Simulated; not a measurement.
# GaAs (P1): convergence with wavefunction cutoff

Aim: find how far wavefunction cutoff must go before the results for GaAs settle, at r2SCAN. This setting moves, with any that are tied to it; all else stays.

Everything below comes from runs of the program. Logs are shortened: lines on timing, memory, paths and dates and some standing lists are left out, and cuts for length are marked.

### 1 The cell of the first run

The typed cell holds 2 atoms: a = 3.998 Å, b = 3.998 Å, c = 3.998 Å, α = 60.00°, β = 60.00°, γ = 60.00°.

The cell isn't the ideal one: atoms moved at random, drawn with an rms of 0.05 Å.

### 2 With wavefunction cutoff 400 eV

Contents of input.yaml:

```yaml
crystal:
  lattice:
    - [0.0, 2.82685, 2.82685]
    - [2.82685, 0.0, 2.82685]
    - [2.82685, 2.82685, 0.0]
  atoms:
    - { symbol: As, position: [0.757905, 0.739783, 0.759421] }
    - { symbol: Ga, position: [0.009646, 0.00933, -0.020551] }
hamiltonian:
  xc: r2scan
  pseudopotentials: { kind: nc, accuracy: standard }
kpoints:
  mp_grid: { grid: [6, 6, 6] }
scf:
  occupations: { method: methfessel_paxton, width: 0.05 }
output:
  forces: true
  stress: true
  eigenvalues: true
basis:
  ecutwfc: "400 eV"
```

Potentials or basis: PseudoDojo standard (PBE files).

The run is started by

```console
dft run input.yaml --threads 2 --pin off --max-ram 5632MiB --backend cpu --events-out ev --progress --plain --runs-dir out
```

Wall time 15 s (2 threads of Intel Xeon at 2.50GHz (Skylake/Cascade Lake), shared host); peak memory 0.4 GiB.

What came out:

```yaml
Free_energy: -4690.1091 eV
Pressure: -17.9 GPa
Largest_force: 1.912 eV/Å
Band_gap_on_the_k_mesh: 0.05 eV, indirect (least direct gap 0.39 eV)
```

### 3 With wavefunction cutoff 500 eV

Edit input.yaml of step 2 so:

```diff
@@ -20,2 +20,2 @@
 basis:
-  ecutwfc: "400 eV"
+  ecutwfc: "500 eV"
```

Potentials or basis: PseudoDojo standard (PBE files).

The run is started by

```console
dft run input.yaml --threads 2 --pin off --max-ram 5632MiB --backend cpu --events-out ev --progress --plain --runs-dir out
```

Run time: 17 s. Hardware: 2 threads of Intel Xeon at 2.50GHz (Skylake/Cascade Lake), shared host; peak memory 0.44 GiB.

Results:

```yaml
Free_energy: -4879.1494 eV
Pressure: -3.0 GPa
Largest_force: 1.084 eV/Å
Band_gap_on_the_k_mesh: 0.42 eV, direct
```

### 4 With wavefunction cutoff 600 eV

Edit input.yaml of step 3 so:

```diff
@@ -20,2 +20,2 @@
 basis:
-  ecutwfc: "500 eV"
+  ecutwfc: "600 eV"
```

The run is started by

```console
dft run input.yaml --threads 2 --pin off --max-ram 5632MiB --backend cpu --events-out ev --progress --plain --runs-dir out
```

Run time: 21 s. Hardware: 2 threads of Intel Xeon at 2.50GHz (Skylake/Cascade Lake), shared host; peak memory 0.49 GiB.

What came out:

| Quantity | Value |
| --- | --- |
| Free energy | -4975.7184 eV |
| Pressure | -0.1 GPa |
| Largest force | 1.000 eV/Å |
| Band gap on the k mesh | 0.08 eV, direct |

### 5 With wavefunction cutoff 700 eV

Edit input.yaml of step 4 so:

```diff
@@ -20,2 +20,2 @@
 basis:
-  ecutwfc: "600 eV"
+  ecutwfc: "700 eV"
```

The run is started by

```console
dft run input.yaml --threads 2 --pin off --max-ram 5632MiB --backend cpu --events-out ev --progress --plain --runs-dir out
```

It took 25 s on 2 threads of Intel Xeon at 2.50GHz (Skylake/Cascade Lake), shared host; peak memory 0.55 GiB.

Results:

```
Free energy            : -5015.6401 eV
Pressure               : -1.5 GPa
Largest force          : 0.797 eV/Å
Band gap on the k mesh : 0.27 eV, direct
```

### 6 With wavefunction cutoff 850 eV

Edit input.yaml of step 5 so:

```diff
@@ -20,2 +20,2 @@
 basis:
-  ecutwfc: "700 eV"
+  ecutwfc: "850 eV"
```

Potentials or basis: PseudoDojo standard (PBE files).

The run is started by

```console
dft run input.yaml --threads 2 --pin off --max-ram 5632MiB --backend cpu --events-out ev --progress --plain --runs-dir out
```

Run time: 27 s. Hardware: 2 threads of Intel Xeon at 2.50GHz (Skylake/Cascade Lake), shared host; peak memory 0.62 GiB.

It converged, with:

```yaml
Free_energy: -5030.4281 eV
Pressure: -0.2 GPa
Largest_force: 0.872 eV/Å
Band_gap_on_the_k_mesh: 0.37 eV, direct
```

### 7 With wavefunction cutoff 1000 eV

Edit input.yaml of step 6 so:

```diff
@@ -20,2 +20,2 @@
 basis:
-  ecutwfc: "850 eV"
+  ecutwfc: "1000 eV"
```

The run is started by

```console
dft run input.yaml --threads 2 --pin off --max-ram 5632MiB --backend cpu --events-out ev --progress --plain --runs-dir out
```

It took 38 s on 2 threads of Intel Xeon at 2.50GHz (Skylake/Cascade Lake), shared host; peak memory 0.77 GiB.

Results (log left out):

```yaml
Free_energy: -5031.8923 eV
Pressure: -0.2 GPa
Largest_force: 0.871 eV/Å
Band_gap_on_the_k_mesh: 0.38 eV, direct
```

### 8 With wavefunction cutoff 1200 eV

Edit input.yaml of step 7 so:

```diff
@@ -20,2 +20,2 @@
 basis:
-  ecutwfc: "1000 eV"
+  ecutwfc: "1200 eV"
```

The run is started by

```console
dft run input.yaml --threads 2 --pin off --max-ram 5632MiB --backend cpu --events-out ev --progress --plain --runs-dir out
```

Run time: 48 s. Hardware: 2 threads of Intel Xeon at 2.50GHz (Skylake/Cascade Lake), shared host; peak memory 0.79 GiB.

It converged, with:

```yaml
Free_energy: -5031.9550 eV
Pressure: -0.2 GPa
Largest_force: 0.871 eV/Å
Band_gap_on_the_k_mesh: 0.38 eV, direct
```

### 9 With wavefunction cutoff 1400 eV

Edit input.yaml of step 8 so:

```diff
@@ -20,2 +20,2 @@
 basis:
-  ecutwfc: "1200 eV"
+  ecutwfc: "1400 eV"
```

Potentials or basis: PseudoDojo standard (PBE files).

The run is started by

```console
dft run input.yaml --threads 2 --pin off --max-ram 5632MiB --backend cpu --events-out ev --progress --plain --runs-dir out
```

Run time: 55 s. Hardware: 2 threads of Intel Xeon at 2.50GHz (Skylake/Cascade Lake), shared host; peak memory 0.89 GiB.

The run converged. Its results:

```
Free energy            : -5031.9565 eV
Pressure               : -0.2 GPa
Largest force          : 0.870 eV/Å
Band gap on the k mesh : 0.38 eV, direct
```

### 10 With wavefunction cutoff 1700 eV

Edit input.yaml of step 9 so:

```diff
@@ -20,2 +20,2 @@
 basis:
-  ecutwfc: "1400 eV"
+  ecutwfc: "1700 eV"
```

Potentials or basis: PseudoDojo standard (PBE files).

The run is started by

```console
dft run input.yaml --threads 2 --pin off --max-ram 5632MiB --backend cpu --events-out ev --progress --plain --runs-dir out
```

The program printed:

```text
Warning: hamiltonian.xc reads the kinetic-energy density τ on the library's norm-conserving files, and those of As, Ga were made for PBE. This build holds files of As, Ga that were made for r²SCAN, which a deck under this functional can read where it names no table (hamiltonian.pseudopotentials.accuracy or source), types no xc_functional and has no exact exchange, max_exx_coeff or level of output.embedding that keeps them out. To compare such runs, type hamiltonian.pseudopotentials: {kind: paw, frozen_core: stored} on both or, where PAW refuses one, {kind: nc, accuracy: standard}
Warning: RAYON_NUM_THREADS=2 ignored (pool sized by the plan → 2); use --threads N
Engine: dft, x86_64-unknown-linux-gnu
Pseudopotentials: kind: nc
Pseudopotential: As, nc, valence charge 15, recommended cutoff 1142.878222 eV (normal), As.nc.paw (PseudoDojo's, or run here from an input of PseudoDojo's; its table is named by hamiltonian.pseudopotentials.accuracy)
Pseudopotential: Ga, nc, valence charge 13, recommended cutoff 1088.45545 eV (normal), Ga.nc.paw (PseudoDojo's, or run here from an input of PseudoDojo's; its table is named by hamiltonian.pseudopotentials.accuracy)
Functional definition: r2SCAN
  parameter k0 = 0.174
  parameter k1 = 0.065
  parameter a1 = 4.9479
  exchange = r2scan_x(k0 = k0, k1 = k1, a1 = a1)
  correlation = r2scan_c
Crystal: 2 atoms, lattice volume = 45.179 Å³
Basis set: ecut = 1700 eV, 7239 PW (Γ), exchange–correlation on 216×216×216 points (64 copies of the dense FFT grid, shifted against one another)
Bands: 18, of which v1, the nominal top of the filled ones, is band 14 counted from 1 (13 counted from 0)
Symmetry: 1 space group operations
Space group: P1 (ITA 1), of the structure as read, at distance tolerance 3.6e-5 Å
k-points: 112 of 216 (time reversal used)
Non-local potential: As, projectors of the file, l = 0: 2, l = 1: 2, l = 2: 2
Non-local potential: Ga, projectors of the file, l = 0: 2, l = 1: 2, l = 2: 2
Initial density: superposition of atomic densities (chi_scale 0.1, normalization cell, long waves kept (reshape's long-wave potential 0.00 eV rms))
Initial wavefunctions: pseudopotential atomic-orbital guess
Functional: x = r2scan, c = r2scan; τ floored in thin density (d = 2e-4 eV/Å³)
iter 1 solved again at ethr=1.59e-3 eV; its pass at ethr=3.10e-3 eV (dr2=4.44e-1 eV) is discarded
SCF iter   1: F=—  HF=-5031.968672 eV  |F-HF|=—  |Δ(HF+E_count)|=         —  Δρ=3.57e-2  dr2=4.48e-1  dr2_τ=2.70e-1  ethr=1.59e-3  ⟨swp⟩=1.0  Hψ=13785  notcnv=0
preconditioner: auto → none  [insulator: Δε(μ)=0.216 eV  Ē_g=16.311 eV  σ=0.050 eV  W_gap=1.01  n_scr=14 (ndim 8)  ℏωp=23.4 eV  f_vac=0.001  D(μ)=-0.01/eV (n_scr^D=0)  ε∞_Penn≈3.1]
SCF iter   2: F=—  HF=-5031.950503 eV  |F-HF|=—  |Δ(HF+E_count)|=   1.82e-2  S|Δr|=    0.00e0  Δρ=1.61e-2  dr2=8.66e-2  dr2_τ=5.91e-2  ethr=1.59e-3  ⟨swp⟩=2.7  Hψ=2604  notcnv=0
SCF iter   3: F=—  HF=-5031.959369 eV  |F-HF|=—  |Δ(HF+E_count)|=   8.87e-3  S|Δr|=    0.00e0  Δρ=2.91e-3  dr2=2.82e-3  dr2_τ=1.97e-2  ethr=3.09e-4  ⟨swp⟩=3.3  Hψ=3727  notcnv=0
SCF iter   4: F=—  HF=-5031.958849 eV  |F-HF|=—  |Δ(HF+E_count)|=   5.20e-4  S|Δr|=    0.00e0  Δρ=8.91e-4  dr2=1.08e-4  dr2_τ=3.77e-4  ethr=1.01e-5  ⟨swp⟩=2.3  Hψ=3165  notcnv=0
SCF iter   5: F=—  HF=-5031.958881 eV  |F-HF|=—  |Δ(HF+E_count)|=   3.23e-5  S|Δr|=    0.00e0  Δρ=1.36e-4  dr2=7.66e-6  dr2_τ=6.14e-5  ethr=3.86e-7  ⟨swp⟩=2.0  Hψ=3586  notcnv=0
SCF iter   6: F=—  HF=-5031.958847 eV  |F-HF|=—  |Δ(HF+E_count)|=   3.46e-5  S|Δr|=    0.00e0  Δρ=4.70e-5  dr2=3.76e-7  dr2_τ=9.85e-7  ethr=2.74e-8  ⟨swp⟩=2.0  Hψ=2450  notcnv=0
SCF iter   7: F=—  HF=-5031.958847 eV  |F-HF|=—  |Δ(HF+E_count)|=   3.48e-7  S|Δr|=    0.00e0  Δρ=1.28e-5  dr2=3.37e-8  dr2_τ=5.30e-7  ethr=3.57e-10  ⟨swp⟩=7.0  Hψ=10028  notcnv=0
SCF iter   8: F=-5031.958847 eV  HF=-5031.958847 eV  |F-HF|=1.63e-9  |Δ(HF+E_count)|=   1.14e-8  S|Δr|=    0.00e0  Δρ=3.07e-6  dr2=2.31e-9  dr2_τ=9.87e-9  ethr=1.20e-10  ⟨swp⟩=4.1  Hψ=6615  notcnv=0
SCF 1 converged in 8 iterations: F = -5031.958847 eV  dr2 = 2.31e-9
SCF converged after 8 iterations
Stability not checked: this state was not tested for a lower state beside it, because cold or Methfessel-Paxton smearing, or corrected tetrahedra, fill the levels in a way that the test cannot read (fill_not_monotonic; see scf.lower_state_search)
Free energy (F): -5031.958847 eV
Harris-Foulkes:  -5031.958847 eV  (|F-HF|=1.63e-9)
Internal energy: -5031.958847 eV  (E = F + TS)
E sigma→0 (E₀):  -5031.958847 eV
Fermi energy:    8.984589 eV
Step filling:    the computed levels leave a gap of 0.3794 eV = 7.6 smearing widths at the electron count; against every level under it full and every level over it empty, smearing changes F+E_penalty+E_count by +6.83e-8 meV and its σ→0 estimate by -4.39e-7 meV
--- Per-component energies (eV) ---
  E_band       = -307.977886
  E_kinetic    = 3782.700826
  E_local      = -3941.789499  (includes V_loc(G=0)·N_el)
  E_nonlocal   = -2461.582987
  E_hartree    = 1568.457097
  E_xc         = -1282.312424
  E_vxc        = -916.619211  (∫ρ·V_xc dr)
  E_vtau       = 92.400463  (kinetic-family band-sum trace: ∫τ·v_τ [+ j·A + Jᵃ·Aᵃ] dr)
  E_ewald      = -2697.431861
  E_smearing   = 0.000000  (= −TS)
  E_closure    = 0.000000  (closes the sum)
  Σ components = -5031.958847   (vs F -5031.958847, Δ=0.00e0)
--- Forces (eV/Å), atoms counted from 1 ---
  atom   1  As    -0.15141893    -0.69480200     0.50098654
  atom   2  Ga     0.15151558     0.69485714    -0.50104628
  max |Σ_I F_I| component: 9.67e-5 eV/Å
--- Stress (GPa, compression-positive) ---
       -0.119622      -1.223162       1.715469
       -1.223162      -0.303353       0.325165
        1.715469       0.325165      -0.212894
  P = ⅓ Tr σ = -0.2120 GPa (-2.120 kbar)
--- Band table (eV; the first three rows and the last of 112) ---
  k-point 0: bands = ["-26.7733", "-26.7697", "-26.7437", "-26.7385", "-26.7360", "-6.4836", "-6.4693", "-6.4473", "-6.3727", "-6.3710", "-4.8157", "8.1728", "8.3811", "8.7949", "9.1743", "12.3247", "12.5658", "12.7304"]
  k-point 1: bands = ["-26.7732", "-26.7696", "-26.7435", "-26.7384", "-26.7357", "-6.4933", "-6.4697", "-6.4611", "-6.3722", "-6.3697", "-4.4850", "5.9666", "7.8421", "8.0435", "10.1382", "13.0081", "13.2091", "13.5617"]
  k-point 2: bands = ["-26.7730", "-26.7696", "-26.7430", "-26.7381", "-26.7351", "-6.5420", "-6.4635", "-6.4562", "-6.3693", "-6.3651", "-3.6625", "3.2375", "7.3295", "7.5336", "9.6855", "13.3104", "13.5895", "16.1615"]
  k-point 111: bands = ["-26.7725", "-26.7689", "-26.7439", "-26.7368", "-26.7361", "-6.5798", "-6.4434", "-6.4261", "-6.3726", "-6.3641", "-2.9517", "1.5064", "7.0206", "7.5613", "9.7675", "13.1545", "13.9554", "16.8291"]
```

It took 71 s on 2 threads of Intel Xeon at 2.50GHz (Skylake/Cascade Lake), shared host; peak memory 1.1 GiB.

Results:

```
Free energy            : -5031.9588 eV
Pressure               : -0.2 GPa
Largest force          : 0.870 eV/Å
Band gap on the k mesh : 0.38 eV, direct
```

### 11 The series at a glance

```csv
wavefunction cutoff,"energy less the tightest run, at zero smearing (meV/atom)",pressure (GPa),largest force (eV/Å),gap on the mesh (eV),SCF cycles,CPU time (s),peak memory (GiB)
400 eV,170924.88,-17.86,1.912,-,9,28,0.4
500 eV,76404.71,-3.00,1.084,0.421,9,32,0.44
600 eV,28120.20,-0.12,1.000,0.080,8,41,0.49
700 eV,8159.35,-1.51,0.797,0.274,7,48,0.55
850 eV,765.36,-0.21,0.872,0.371,7,53,0.62
1000 eV,33.30,-0.21,0.871,0.379,8,75,0.77
1200 eV,1.92,-0.20,0.871,0.379,8,93,0.79
1400 eV,1.17,-0.21,0.870,0.379,8,110,0.89
1700 eV,0.00,-0.21,0.870,0.379,8,140,1.1
```

Against the tightest run, the pressure stays within 0.1 GPa from 850 eV on; the largest force stays within 0.005 eV/Å from 850 eV on; the gap on the mesh stays within 0.01 eV from 850 eV on. Not settled before the last step: the energy (to 1 meV/atom). The tightest run that finished is the yardstick and may itself not be fully converged.

Caveats: the meta-GGA runs on potentials made for a GGA; the potentials were made for another functional, which shifts forces and pressure.
